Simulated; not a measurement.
The geometry is COD entry 1011070, unchecked; take it as a test cell. It is an old determination, and later ones may differ.

An input for HgBr: DFT, PBEsol, all-electron PAW with datasets made for the crystal, scalar-relativistic.

Command: `dft run input.yaml --threads 1 --pin off --max-ram 4096MiB --backend cpu --events-out ev --progress --plain --runs-dir out` The run took 54 s on 1 thread of Arm Neoverse V1, on a shared host, peak memory 0.72 GiB.

```yaml
crystal:
  lattice:
    - [-2.33, 2.33, 5.56]
    - [2.33, -2.33, 5.56]
    - [2.33, 2.33, -5.56]
  atoms:
    - { symbol: Hg, position: [0.108, 0.108, 0.0] }
    - { symbol: Hg, position: [0.892, 0.892, 0.0] }
    - { symbol: Br, position: [0.358, 0.358, 0.0] }
    - { symbol: Br, position: [0.642, 0.642, 0.0] }
kpoints:
  mp_grid: { grid: [7, 7, 7] }
  band_path:
    path:
      - [0.0, 0.0, 0.0]
      - [0.0, 0.0, 0.5]
      - [0.25, 0.25, 0.25]
      - [0.0, 0.5, 0.0]
      - [0.0, 0.0, 0.0]
      - [0.5, 0.5, -0.5]
      - [0.2939038158, 0.7060961842, -0.2939038158]
      - [-0.2939038158, 0.2939038158, 0.2939038158]
      - [0.0, 0.0, 0.0]
    npoints: 8
scf:
  occupations: { method: fermi_dirac, width: 0.02 }
hamiltonian:
  xc: pbesol
  pseudopotentials: { kind: all_electron, datasets: crystal }
output:
  forces: true
  stress: true
  eigenvalues: true
  efg: { contact_densities: true }
```

Set-up and iterations as logged by the program (the results part is left out, to be predicted):

```
hamiltonian.pseudopotentials.datasets: crystal makes datasets for this crystal and solves the spheres of its atoms anew in each pass: cutoff 340.0 eV, the density's 1360.0 eV; for an error of 0.50 meV an atom under PBE, 2.0 meV for the cell; an energy difference from a run of another recipe may be off by several times the error for the cell, under r2SCAN by more, where some 0.1 meV an atom stays at smaller errors; Br in spheres of 1.376 Å, 7 of its electrons in bands; Hg in spheres of 1.196 Å, 12 of its electrons in bands, 8 on its site; only band paths and densities of states list, in semicore columns, the levels of the semicore shells that are solved separately: 5s of Hg, 5p of Hg
Engine: dft
Pseudopotentials: kind: all_electron
Pseudopotential: Hg, paw, valence charge 20, recommended cutoff 340 eV (normal), Koelling and Harmon's equation, gaussian nucleus
Pseudopotential: Br, paw, valence charge 7, recommended cutoff 340 eV (normal), Koelling and Harmon's equation, gaussian nucleus
Functional definition: PBEsol
  exchange = pbesol_x
  correlation = pbesol_c
Crystal: 4 atoms, lattice volume = 120.739 Å³
Basis set: ecut = 340 eV, 1677 PW (Γ), exchange–correlation on 80×80×80 points (8 copies of the dense FFT grid, shifted against one another)
Bands: 23, of which v1, the nominal top of the filled ones, is band 19 counted from 1 (18 counted from 0)
Symmetry: 16 space group operations
Space group: I4/mmm (ITA 139), of the structure as read, at distance tolerance 4.9e-5 Å
k-points: 40 of 343
Non-local potential: Hg, projectors of the file, l = 0: 1, l = 1: 1, l = 2: 2
Non-local potential: Br, projectors of the file, l = 0: 2, l = 1: 1
PAW form: soft (Blöchl's): semilocal exchange-correlation on the pseudo side does not see the compensation charge
PAW one-centre angular grid: Hg, 590 points (default); XC on its mesh's 1767 points in the sphere
PAW one-centre angular grid: Br, 110 points (default); XC on its mesh's 1905 points in the sphere
Initial density: superposition of atomic densities (neutral atoms: chi_scale 0, normalization atom)
Initial wavefunctions: pseudopotential atomic-orbital guess
Functional: x = pbesol(κ = 0.804, μ = 0.12345679012345678), c = pbesol(β = 0.046)
iter 1 solved again at ethr=6.04e-3 eV; its pass at ethr=1.00e-1 eV (dr2=2.30e0 eV) is discarded
SCF iter   1: F=—  HF=-1209127.702342 eV  |F-HF|=—  |Δ(HF+E_count)|=         —  Δρ=2.89e-2  dr2=2.30e0  ethr=6.04e-3  ⟨swp⟩=3.9  Hψ=4793  notcnv=0
SCF iter   2: F=—  HF=-1209127.055846 eV  |F-HF|=—  |Δ(HF+E_count)|=   6.46e-1  Δρ=1.39e-2  dr2=4.28e-1  ethr=6.04e-3  ⟨swp⟩=3.0  Hψ=1943  notcnv=0
iter 3 solved again at ethr=7.90e-5 eV; its pass at ethr=1.13e-3 eV (dr2=3.00e-2 eV) is discarded
SCF iter   3: F=—  HF=-1209126.933991 eV  |F-HF|=—  |Δ(HF+E_count)|=   1.22e-1  Δρ=5.19e-3  dr2=2.99e-2  ethr=7.90e-5  ⟨swp⟩=2.1  Hψ=4333  notcnv=0
SCF iter   4: F=—  HF=-1209126.930060 eV  |F-HF|=—  |Δ(HF+E_count)|=   3.93e-3  Δρ=1.18e-3  dr2=2.27e-3  ethr=7.86e-5  ⟨swp⟩=2.9  Hψ=1896  notcnv=0
SCF iter   5: F=—  HF=-1209126.933099 eV  |F-HF|=—  |Δ(HF+E_count)|=   3.04e-3  Δρ=3.31e-4  dr2=2.12e-4  ethr=5.98e-6  ⟨swp⟩=2.7  Hψ=2085  notcnv=0  defer=2
SCF iter   6: F=—  HF=-1209126.933150 eV  |F-HF|=—  |Δ(HF+E_count)|=   5.09e-5  Δρ=1.32e-4  dr2=3.02e-5  ethr=5.58e-7  ⟨swp⟩=3.0  Hψ=1947  notcnv=0
SCF iter   7: F=—  HF=-1209126.933172 eV  |F-HF|=—  |Δ(HF+E_count)|=   2.21e-5  Δρ=3.88e-5  dr2=3.18e-6  ethr=7.95e-8  ⟨swp⟩=3.0  Hψ=1910  notcnv=0
SCF iter   8: F=—  HF=-1209126.933174 eV  |F-HF|=—  |Δ(HF+E_count)|=   2.35e-6  Δρ=1.56e-5  dr2=3.59e-7  ethr=8.37e-9  ⟨swp⟩=3.0  Hψ=2223  notcnv=0
SCF iter   9: F=-1209126.933174 eV  HF=-1209126.933174 eV  |F-HF|=7.03e-8  |Δ(HF+E_count)|=   3.03e-7  Δρ=6.37e-6  dr2=6.60e-8  ethr=9.44e-10  ⟨swp⟩=3.0  Hψ=1887  notcnv=0
```

Question: What pressure will this run report?

Answer: 0.17 GPa (positive in compression).

Question: How large will the largest force be?

Answer: 3.395 eV/Å.

Question: Is there a band gap?

Answer: 1.37 eV.
